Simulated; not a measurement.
# Ti2Ag (I4/mmm): a series of runs

One crystal, Ti2Ag, is run at these levels: PBEsol; tasks: relaxation of cell and atoms.

All numbers are computed with an electronic-structure code; they aren't measurements. Logs are shortened: lines on timing, memory, paths and dates and some standing lists are left out, and cuts for length are marked.

## (1) Starting point

The structure is tetragonal, space group I4/mmm (No. 139). Conventional cell: a = 2.945 Å, b = 2.945 Å, c = 11.824 Å, α = 90.00°, β = 90.00°, γ = 90.00°. Ag (site symmetry 4/mmm) has 8 Ti at 2.91 Å and 4 Ag at 2.95 Å as nearest neighbours. Around Ti (site symmetry 4mm) lie 8 Ti at 2.79 to 2.95 Å and 4 Ag at 2.91 Å.

The cell comes from a database or a generator and needn't be the stable form of this composition.

## (2) Relaxation of cell and atoms, PBEsol, target pressure 20 GPa, at which the enthalpy is minimised

The input, input.yaml:

```yaml
crystal:
  lattice:
    - [-1.47266412, 1.47266412, 5.91195787]
    - [1.47266412, -1.47266412, 5.91195787]
    - [1.47266412, 1.47266412, -5.91195787]
  atoms:
    - { symbol: Ag, position: [0.0, 0.0, 0.0] }
    - { symbol: Ti, position: [0.67151062, 0.67151062, 0.0] }
    - { symbol: Ti, position: [0.32848938, 0.32848938, 0.0] }
hamiltonian:
  xc: pbesol
  pseudopotentials: { kind: paw }
kpoints:
  mp_grid: { grid: [13, 13, 13] }
scf:
  occupations: { method: fermi_dirac, width: 0.05 }
output:
  forces: true
  stress: true
  eigenvalues: true
relax:
  f_tol: 0.01
  max_steps: 40
  cell: { stress_tol: 0.05, p_target: 20.0 }
```

Potentials or basis: built-in PAW.

Started as:

```console
dft run input.yaml --threads 2 --pin off --max-ram 5632MiB --backend cpu --events-out ev --progress --plain --runs-dir out
```

Output:

```text
Warning: RAYON_NUM_THREADS=2 ignored (pool sized by the plan → 2); use --threads N
basis.fft_grid_basis auto: the FFT boxes are laid along the combinations [[1, 0, 1], [0, 1, 1], [0, 0, 1]] of the cell's own vectors, 2.945, 2.945 and 6.268 Å long. The dense box has 20×20×45 points. Along the cell's own vectors, as sized, it would have 45×45×45, 5.06 times as many. Of the 16 symmetry operations that the crystal satisfies within crystal.symmetry.tolerance (time reversal apart; of a slab, those that keep its plane) the dense box along the cell's own vectors carries 16, and the one as laid loses 12 of those. basis.fft_grid_basis: typed keeps the cell's own vectors: state it where this run's energies or levels are differenced outside the engine with another run's, or held beside a run that keeps those vectors.
Engine: dft, x86_64-unknown-linux-gnu
Pseudopotentials: kind: paw
Pseudopotential: Ag, paw, valence charge 19, recommended cutoff 420 eV (normal), Ag.paw
Pseudopotential: Ti, paw, valence charge 12, recommended cutoff 420 eV (normal), Ti.paw
Functional definition: PBEsol
  exchange = pbesol_x
  correlation = pbesol_c
Crystal: 3 atoms, lattice volume = 51.286 Å³
Basis set: ecut = 420 eV, 999 PW (Γ), FFT grids on a1+a3, a2+a3, a3, exchange–correlation on 40×40×90 points (8 copies of the dense FFT grid, shifted against one another)
Bands: 26, of which v1, the nominal top of the filled ones, is band 22 counted from 1 (21 counted from 0)
Symmetry: 16 space group operations
Space group: I4/mmm (ITA 139), of the structure as read, at distance tolerance 3.7e-5 Å
k-points: 196 of 2197
Non-local potential: Ag, projectors of the file, l = 0: 3, l = 1: 2, l = 2: 2, l = 3: 1
Non-local potential: Ti, projectors of the file, l = 0: 3, l = 1: 2, l = 2: 3, l = 3: 1
PAW form: soft (Blöchl's): semilocal exchange-correlation on the pseudo side does not see the compensation charge
PAW frozen core: Ag, regenerated for the run's functional, and the local potential with it (the file was generated under x = pbe(κ = 0.804, μ = 0.2195149727645171), c = pbe(β = 0.06672455060314922))
PAW frozen core: Ti, regenerated for the run's functional, and the local potential with it (the file was generated under x = pbe(κ = 0.804, μ = 0.2195149727645171), c = pbe(β = 0.06672455060314922))
PAW one-centre angular grid: Ag, 590 points (default); XC on 64 Gauss nodes
PAW one-centre angular grid: Ti, 590 points (default); XC on 64 Gauss nodes
Initial density: superposition of atomic densities (neutral atoms: chi_scale 0, normalization atom), corrected by the library's trained network
Initial wavefunctions: pseudopotential atomic-orbital guess
Functional: x = pbesol(κ = 0.804, μ = 0.12345679012345678), c = pbesol(β = 0.046)
SCF iter   1: F=—  HF=-12470.292304 eV  |F-HF|=—  |Δ(HF+E_count)|=         —  Δρ=9.67e-3  dr2=4.84e-2  ethr=1.77e-3  ⟨swp⟩=3.1  Hψ=16627  notcnv=0
preconditioner: auto → Kerker (q_TF=auto, 2.649 Å⁻¹)  [metal: Δε(μ)=0.005 eV  Ē_g=4.665 eV  σ=0.050 eV  W_gap=0.02  n_scr=12 (ndim 8)  ℏωp=22.6 eV  f_vac=0.000  D(μ)=1.80/eV (n_scr^D=12)]
SCF iter   2: F=—  HF=-12470.283239 eV  |F-HF|=—  |Δ(HF+E_count)|=   9.06e-3  Δρ=4.21e-3  dr2=1.15e-2  ethr=1.13e-4  ⟨swp⟩=2.9  Hψ=9257  notcnv=0
SCF iter   3: F=—  HF=-12470.281338 eV  |F-HF|=—  |Δ(HF+E_count)|=   1.90e-3  Δρ=1.19e-3  dr2=1.14e-3  ethr=2.67e-5  ⟨swp⟩=2.0  Hψ=6686  notcnv=0
SCF iter   4: F=—  HF=-12470.281175 eV  |F-HF|=—  |Δ(HF+E_count)|=   1.63e-4  Δρ=2.88e-4  dr2=6.75e-5  ethr=2.66e-6  ⟨swp⟩=2.0  Hψ=6706  notcnv=0
SCF iter   5: F=—  HF=-12470.281221 eV  |F-HF|=—  |Δ(HF+E_count)|=   4.54e-5  Δρ=7.90e-5  dr2=2.45e-6  ethr=1.57e-7  ⟨swp⟩=2.1  Hψ=6883  notcnv=0
SCF iter   6: F=—  HF=-12470.281220 eV  |F-HF|=—  |Δ(HF+E_count)|=   4.33e-7  Δρ=1.93e-5  dr2=1.55e-7  ethr=5.69e-9  ⟨swp⟩=3.0  Hψ=9598  notcnv=0
SCF iter   7: F=-12470.281220 eV  HF=-12470.281220 eV  |F-HF|=4.61e-9  |Δ(HF+E_count)|=   2.29e-8  Δρ=3.92e-6  dr2=8.65e-9  ethr=2.33e-10  ⟨swp⟩=4.3  Hψ=16516  notcnv=0
SCF 1 converged in 7 iterations: F = -12470.281220 eV  dr2 = 8.65e-9
[... 56 lines left out ...]
preconditioner: auto → Kerker (q_TF=auto, 2.719 Å⁻¹)  [metal: Δε(μ)=0.012 eV  Ē_g=5.337 eV  σ=0.050 eV  W_gap=0.06  n_scr=12 (ndim 8)  ℏωp=24.4 eV  f_vac=0.000  D(μ)=2.46/eV (n_scr^D=20)]
SCF iter   2: F=—  HF=-12469.969986 eV  |F-HF|=—  |Δ(HF+E_count)|=   1.16e-5  Δρ=9.80e-5  dr2=1.57e-5  ethr=8.89e-8  ⟨swp⟩=1.0  Hψ=5096  notcnv=0
SCF iter   3: F=—  HF=-12469.969986 eV  |F-HF|=—  |Δ(HF+E_count)|=   1.46e-7  Δρ=2.00e-5  dr2=6.26e-7  ethr=3.66e-8  ⟨swp⟩=2.0  Hψ=5866  notcnv=0
SCF iter   4: F=—  HF=-12469.969986 eV  |F-HF|=—  |Δ(HF+E_count)|=   1.10e-7  Δρ=7.43e-6  dr2=3.81e-8  ethr=1.46e-9  ⟨swp⟩=2.0  Hψ=6688  notcnv=0
iter 5 did not close the SCF: its close was put off for the readings that it lacked (scf_convergence_deferred on its scf_iter line)
SCF iter   5: F=-12469.969986 eV  HF=-12469.969986 eV  |F-HF|=2.30e-9  |Δ(HF+E_count)|=   8.25e-9  Δρ=2.34e-6  dr2=3.00e-9  ethr=8.87e-11  ⟨swp⟩=2.0  Hψ=8938  notcnv=0
SCF iter   6: F=-12469.969986 eV  HF=-12469.969986 eV  |F-HF|=1.49e-10  |Δ(HF+E_count)|=   1.11e-9  Δρ=6.15e-7  dr2=2.28e-10  ethr=6.98e-12  ⟨swp⟩=1.9  Hψ=15388  notcnv=0
SCF 6 converged in 6 iterations: F = -12469.969986 eV  dr2 = 2.28e-10
relax step   6: F+E_penalty+E_count = -12469.96998566 eV  Δ(F+E_penalty+E_count) = +3.929e-4 eV  max|allowed force component| = 6.944e-3 eV/Å  Δτ_max = 0.0007 Å  P = +20.000 GPa  Ω = 43.931 Å³  energy of the carried Pulay correction = +1.059e-3 eV  (6 SCF iters, dr2 threshold 1.63e-8 eV, accepted)
Initial wavefunctions: pseudopotential atomic-orbital guess (no wavefunctions were taken with the density)
iter 1 solved again at ethr=1.53e-8 eV; its pass at ethr=3.10e-3 eV (dr2=6.57e-6 eV) is discarded
SCF iter   1: F=—  HF=-12469.968496 eV  |F-HF|=—  |Δ(HF+E_count)|=         —  Δρ=2.67e-4  dr2=4.83e-6  ethr=1.53e-8  ⟨swp⟩=3.0  Hψ=30432  notcnv=0
preconditioner: auto → Kerker (q_TF=auto, 2.719 Å⁻¹)  [metal: Δε(μ)=0.012 eV  Ē_g=5.336 eV  σ=0.050 eV  W_gap=0.06  n_scr=12 (ndim 8)  ℏωp=24.4 eV  f_vac=0.000  D(μ)=2.46/eV (n_scr^D=20)]
SCF iter   2: F=—  HF=-12469.968509 eV  |F-HF|=—  |Δ(HF+E_count)|=   1.35e-5  Δρ=1.35e-4  dr2=1.29e-6  ethr=1.12e-8  ⟨swp⟩=2.0  Hψ=8525  notcnv=0
SCF iter   3: F=—  HF=-12469.968509 eV  |F-HF|=—  |Δ(HF+E_count)|=   6.41e-8  Δρ=2.86e-5  dr2=7.32e-8  ethr=2.99e-9  ⟨swp⟩=2.1  Hψ=7922  notcnv=0
SCF iter   4: F=—  HF=-12469.968509 eV  |F-HF|=—  |Δ(HF+E_count)|=   3.16e-8  Δρ=1.84e-6  dr2=2.60e-9  ethr=1.70e-10  ⟨swp⟩=2.4  Hψ=8221  notcnv=0
SCF iter   5: F=—  HF=-12469.968509 eV  |F-HF|=—  |Δ(HF+E_count)|=  1.33e-10  Δρ=4.82e-7  dr2=2.66e-10  ethr=6.04e-12  ⟨swp⟩=2.2  Hψ=8459  notcnv=0
SCF iter   6: F=—  HF=-12469.968509 eV  |F-HF|=—  |Δ(HF+E_count)|=  6.37e-11  Δρ=2.11e-7  dr2=4.69e-11  ethr=1.00e-12  ⟨swp⟩=5.0  Hψ=20620  notcnv=0
SCF iter   7: F=-12469.968509 eV  HF=-12469.968509 eV  |F-HF|=0.00e0  |Δ(HF+E_count)|=  3.64e-12  Δρ=3.41e-8  dr2=7.64e-13  ethr=1.00e-12  ⟨swp⟩=5.0  Hψ=19792  notcnv=0
SCF 7 converged in 7 iterations: F = -12469.968509 eV  dr2 = 7.64e-13
relax step   7: F+E_penalty+E_count = -12469.96850937 eV  Δ(F+E_penalty+E_count) = +1.476e-3 eV  max|allowed force component| = 6.754e-3 eV/Å  Δτ_max = 0.0000 Å  P = +20.020 GPa  Ω = 43.931 Å³  stress off target by 2.10e-2 GPa  SCF on the basis re-selected at this cell (its energy is not comparable with the rows above)  (7 SCF iters)
basis re-selected at this cell: Δ(F+E_penalty+E_count) = +1.476e-3 eV, ΔP = +0.020 GPa vs the last step (what re-selecting the basis moved, of the pressure what is left beyond the Pulay correction that the steps carried, after the strain that the cell walked since its last selection, with what the two solves' SCF thresholds leave and, on support functions, any second-order correction that the steps lacked; it is no measure of the basis error at this ecutwfc). This SCF's stress stands 2.10e-2 GPa from its target on what of the cell is left free (relax.cell.stress_tol is 5.00e-2 GPa) and its largest allowed force component is 6.75e-3 eV/Å (relax.f_tol is 1.00e-2 eV/Å): within both
SCF converged after 7 iterations
Free energy (F): -12469.968509 eV
Harris-Foulkes:  -12469.968509 eV  (|F-HF|=0.00e0)
Internal energy: -12469.948552 eV  (E = F + TS)
E sigma→0 (E₀):  -12469.958531 eV
Entropy (-TS):   -0.019957 eV (-6.652 meV/atom)
Fermi energy:    17.848296 eV
--- Per-component energies (eV) ---
  E_band       = -447.733582
  E_kinetic    = 1082.829879
  E_local      = -3709.668559  (includes V_loc(G=0)·N_el)
  E_nonlocal   = 99.034575
  E_hartree    = 1657.526558
  E_xc         = -382.300069
  E_vxc        = -484.362101  (∫ρ·V_xc dr)
  E_paw        = -5878.462415  (= ΣΔE_a)
  E_vpaw       = -750.621034  (= ΣTr[D̂ρ^β])
  E_aug_tail   = 0.000506  (compensation charges beyond the density's cutoff)
  E_ewald      = -5339.510535
  E_core_change = 0.601508  (= ΣΔE_core)
  E_smearing   = -0.019957  (= −TS)
  E_closure    = -0.000000  (closes the sum)
  Σ components = -12469.968509   (vs F -12469.968509, Δ=0.00e0)
--- Forces (eV/Å), atoms counted from 1 ---
  atom   1  Ag    -0.00000000    -0.00000000    -0.00000000
  atom   2  Ti     0.00000000     0.00000000     0.00675448
  atom   3  Ti    -0.00000000     0.00000000    -0.00675448
  max |Σ_I F_I| component: 2.08e-17 eV/Å
--- Stress (GPa, compression-positive) ---
       20.019402       0.000000      -0.000000
        0.000000      20.019402       0.000000
       -0.000000       0.000000      20.020998
  P = ⅓ Tr σ = 20.0199 GPa (200.199 kbar)
--- Band table (eV; the first three rows and the last of 196) ---
  k-point 0: bands = ["-75.1278", "-38.6348", "-38.5328", "-38.5328", "-38.4994", "-38.2616", "-15.1153", "-14.5897", "-14.5897", "-14.4928", "-14.3320", "-14.3320", "9.9045", "10.7730", "11.2491", "12.9647", "12.9647", "13.7100", "14.2635", "15.9978", "16.2764", "17.9902", "18.2934", "19.5484", "19.5484", "20.4040"]
  k-point 1: bands = ["-75.1264", "-38.6301", "-38.5488", "-38.5410", "-38.4765", "-38.2609", "-15.1014", "-14.6639", "-14.6273", "-14.4433", "-14.3765", "-14.3591", "10.1935", "10.9075", "11.3877", "12.7895", "12.8598", "13.5765", "14.5811", "16.1723", "16.2768", "18.0988", "18.1421", "19.4304", "19.9686", "19.9696"]
  k-point 2: bands = ["-75.1225", "-38.6178", "-38.5762", "-38.5637", "-38.4297", "-38.2583", "-15.0695", "-14.7689", "-14.7307", "-14.4893", "-14.4337", "-14.4041", "10.9892", "11.3053", "11.7293", "12.4284", "12.5901", "13.2327", "15.3375", "16.3002", "16.6159", "18.1125", "18.3927", "19.1908", "19.5851", "20.0426"]
  k-point 195: bands = ["-75.1271", "-38.6596", "-38.5430", "-38.5321", "-38.4373", "-38.2875", "-15.0950", "-14.6591", "-14.5820", "-14.4767", "-14.3673", "-14.3332", "10.3871", "10.8384", "11.7541", "12.3857", "12.9803", "13.1369", "13.6426", "16.2193", "16.3974", "17.8791", "19.1945", "19.2778", "19.6039", "20.2584"]
--- Relaxed structure (6 steps of the walk, 6 accepted, 1 SCFs on fresh bases) ---
  F+E_penalty+E_count = -12469.96850937 eV   max|allowed force component| = 6.754e-3 eV/Å   (the final SCF, on the basis selected at the relaxed cell)
  cell:  # Å, volume = 43.9313 Å³
    - [-1.370777281003728, 1.370777281003728, 5.844936477829441]
    - [1.370777281003728, -1.370777281003728, 5.844936477829441]
    - [1.370777281003728, 1.370777281003728, -5.844936477829441]
  atoms:
    - { symbol: Ag, position: [-1.3143049629816547e-19, -1.314304962981654e-19, -3.16729491858798e-35] }
    - { symbol: Ti, position: [0.6708065538212473, 0.6708065538212473, 2.7777725305757146e-35] }
    - { symbol: Ti, position: [0.3291934461787527, 0.3291934461787527, 2.3981212446341916e-35] }
```

It took 1.7 min on 2 threads of Intel Xeon at 2.50GHz (Skylake/Cascade Lake), shared host; peak memory 0.54 GiB.

What came out:

* Free energy: -12469.9685 eV
* Relaxed volume: 14.64 Å³/atom
* Relaxed cell: a = 6.158 Å, b = 6.158 Å, c = 6.158 Å, α = 154.28°, β = 154.28°, γ = 36.70°
* Space group after relaxing (to 0.05 Å): I4/mmm (No. 139)
* Energy change on relaxing (the enthalpy is what falls): +104.2 meV/atom
* Ionic steps: 7
* Pressure after relaxing: 20.0 GPa
* Largest force after relaxing: 0.007 eV/Å
* Band gap on the k mesh: none (metal or under the smearing width)

Forces in eV/Å, atoms in the order of the input:
```
Ag   0.000  0.000  0.000
Ti   0.000  0.000  0.007
Ti   0.000  0.000 -0.007
```

The path:
```tsv
step	energy change (eV)	largest force (eV/Å)	volume (Å³)
1	0.0000	0.0012	51.29
2	0.2880	0.0312	44.22
3	0.3066	0.0227	44.03
4	0.3347	0.0014	43.75
5	0.3108	0.0095	43.93
6	0.3112	0.0069	43.93
7	0.3127	0.0068	43.93
```

Final structure:
```yaml
crystal:
  lattice:
    - [-1.37078, 1.37078, 5.84494]
    - [1.37078, -1.37078, 5.84494]
    - [1.37078, 1.37078, -5.84494]
  atoms:
    - { symbol: Ag, position: [0.00000, 0.00000, 0.00000] }
    - { symbol: Ti, position: [0.67081, 0.67081, 0.00000] }
    - { symbol: Ti, position: [0.32919, 0.32919, 0.00000] }
```

Caveat: the plane-wave basis is chosen anew once the cell has moved, so the energies of steps on either side of that aren't comparable; the PAW data sets come from PBE, with cores solved anew for the run's functional, which leaves a small shift of forces and pressure.

## (3) Relaxation of cell and atoms, PBEsol, target pressure 30 GPa, at which the enthalpy is minimised

Changes to input.yaml since step 2:

```diff
@@ -23,2 +23,2 @@
   max_steps: 40
-  cell: { stress_tol: 0.05, p_target: 20.0 }
+  cell: { stress_tol: 0.05, p_target: 30.0 }
```

Potentials or basis: built-in PAW.

Started as:

```console
dft run input.yaml --threads 2 --pin off --max-ram 5632MiB --backend cpu --events-out ev --progress --plain --runs-dir out
```

Wall time 1.9 min (2 threads of Intel Xeon at 2.50GHz (Skylake/Cascade Lake), shared host); peak memory 0.54 GiB.

Results (log left out):

- Free energy: -12469.6540 eV
- Relaxed volume: 13.97 Å³/atom
- Relaxed cell: a = 6.149 Å, b = 6.149 Å, c = 6.149 Å, α = 154.86°, β = 154.86°, γ = 35.85°
- Space group after relaxing (to 0.05 Å): I4/mmm (No. 139)
- Energy change on relaxing (the enthalpy is what falls): +209.1 meV/atom
- Ionic steps: 8
- Pressure after relaxing: 30.0 GPa
- Band gap on the k mesh: none (metal or under the smearing width)

The path:
```
step  energy change (eV)  largest force (eV/Å)  volume (Å³)
   1              0.0000                0.0012        51.29
   2              0.2949                0.0414        44.17
   3              0.7163                0.0917        41.54
   4              0.6134                0.0286        42.03
   5              0.5854                0.0031        42.14
   6              0.6158                0.0042        41.96
   7              0.6252                0.0009        41.91
   8              0.6273                0.0013        41.91
```

Final structure:
```
CELL_PARAMETERS angstrom
-1.33812 1.33812 5.85097
1.33812 -1.33812 5.85097
1.33812 1.33812 -5.85097
ATOMIC_POSITIONS crystal
Ag 0.00000 0.00000 0.00000
Ti 0.67077 0.67077 0.00000
Ti 0.32923 0.32923 0.00000
```

Levels at points of the mesh, in eV from the Fermi level:
```tsv
k point	band 17	band 18	band 19	band 20	band 21	band 22	band 23	band 24	band 25	band 26
(0.00, 0.00, 0.00)	-4.96	-4.13	-3.69	-1.92	-1.60	0.06	0.28	1.92	1.92	2.60
```

Caveat: the volume moved by over 15 %; the plane-wave basis is chosen anew once the cell has moved, so the energies of steps on either side of that aren't comparable; the PAW data sets come from PBE, with cores solved anew for the run's functional, which leaves a small shift of forces and pressure.
